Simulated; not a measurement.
# NbN: response to strain

Aim: deform NbN (equal xy, yz and zx engineering shear strains of +2 %) and compute stress, forces and field gradients with LAPW, PAW and all-electron datasets made for the crystal.

Computed with an electronic-structure code (DFT PBEsol, scalar-relativistic, unless a step's input says otherwise).

## (1) The system as given

It takes space group P6_3/mmc (No. 194, hexagonal). The conventional cell has a = 2.967 Å, b = 2.967 Å, c = 5.538 Å, α = 90.00°, β = 90.00°, γ = 120.00°. Nb (site symmetry -6m2) is surrounded by 6 N at 2.20 Å. Around N (site symmetry -3m) lie 6 Nb at 2.20 Å.

Structure file:

```
CELL_PARAMETERS angstrom
2.96700 0.00000 0.00000
-1.48350 2.56950 0.00000
0.00000 0.00000 5.53800
ATOMIC_POSITIONS crystal
Nb 0.33333 0.66667 0.25000
Nb 0.66667 0.33333 0.75000
N 0.00000 0.00000 0.00000
N 0.00000 0.00000 0.50000
```

Atoms are numbered in the order of the input: Nb1, Nb2, N3, N4.

## (2) The deformed structure

Space group P6_3/mmc before, P-1 after.

## (3) LAPW, all electrons

File input.yaml:

```yaml
crystal:
  lattice:
    - [2.9670011375, 0.0296700114, 0.0296700114]
    - [-1.4578055852, 2.5546633524, 0.0108599779]
    - [0.05538, 0.05538, 5.538]
  atoms:
    - { symbol: Nb, position: [0.3333333333, 0.6666666667, 0.25] }
    - { symbol: Nb, position: [0.6666666667, 0.3333333333, 0.75] }
    - { symbol: "N", position: [0.0, 0.0, 0.0] }
    - { symbol: "N", position: [0.0, 0.0, 0.5] }
kpoints:
  mp_grid: { grid: [14, 14, 7] }
  band_path:
    path:
      - [0.0, 0.0, 0.0]
      - [0.0, -0.5, 0.0]
      - [0.0, 0.0, 0.5]
      - [0.0, 0.0, 0.0]
      - [-0.5, 0.0, 0.0]
      - [-0.5, 0.5, -0.5]
      - [0.0, 0.0, 0.0]
      - [-0.5, 0.0, -0.5]
      - [-0.5, 0.5, 0.0]
    npoints: 5
scf:
  occupations: { method: fermi_dirac, width: 0.05 }
hamiltonian:
  xc: pbesol
  pseudopotentials: { kind: all_electron, lapw: { basis_error: 0.0005 } }
output:
  forces: true
  stress: true
  eigenvalues: true
```

On the command line:

```console
$ dft run input.yaml --threads 1 --pin off --max-ram 6144MiB --backend cpu --events-out ev --progress --plain --runs-dir out
```

## (4) PAW on the default files

File input.yaml:

```yaml
crystal:
  lattice:
    - [2.9670011375, 0.0296700114, 0.0296700114]
    - [-1.4578055852, 2.5546633524, 0.0108599779]
    - [0.05538, 0.05538, 5.538]
  atoms:
    - { symbol: Nb, position: [0.3333333333, 0.6666666667, 0.25] }
    - { symbol: Nb, position: [0.6666666667, 0.3333333333, 0.75] }
    - { symbol: "N", position: [0.0, 0.0, 0.0] }
    - { symbol: "N", position: [0.0, 0.0, 0.5] }
kpoints:
  mp_grid: { grid: [14, 14, 7] }
scf:
  occupations: { method: fermi_dirac, width: 0.05 }
hamiltonian:
  xc: pbesol
  pseudopotentials: { kind: paw }
output:
  forces: true
  stress: true
  eigenvalues: true
  efg: { contact_densities: true }
```

## (5) Datasets made for this crystal

Edit input.yaml of step 4 so:

```diff
@@ -16,3 +16,3 @@
   xc: pbesol
-  pseudopotentials: { kind: paw }
+  pseudopotentials: { kind: all_electron, datasets: crystal }
 output:
```

(Steps that only read results are left out.)

Before running it: what results should come out? Wanted: pressure; largest shear or deviatoric stress.

**Answer**, as computed:

| quantity | value |
| --- | --- |
| pressure | LAPW -3.30, PAW -3.30, crystal datasets -3.30 GPa |
| largest shear or deviatoric stress (LAPW) | 3.97 GPa |

The largest part of the stress beyond the pressure is 3.97 GPa in size; the atoms are carried along and not relaxed. No run of the undeformed cell stands beside it, so the pressure holds what the given cell had before the change. PAW: stress within 0.05 GPa of LAPW, forces within 1 meV/Å. Crystal datasets: stress within 0.01 GPa of LAPW, forces within 1 meV/Å.

Run times: 3 timed runs behind this (inputs of 4 atoms) needed 39 s to 9.8 min of wall time each, on one thread of Arm Neoverse V1. The hosts were shared, and the program was a development build.
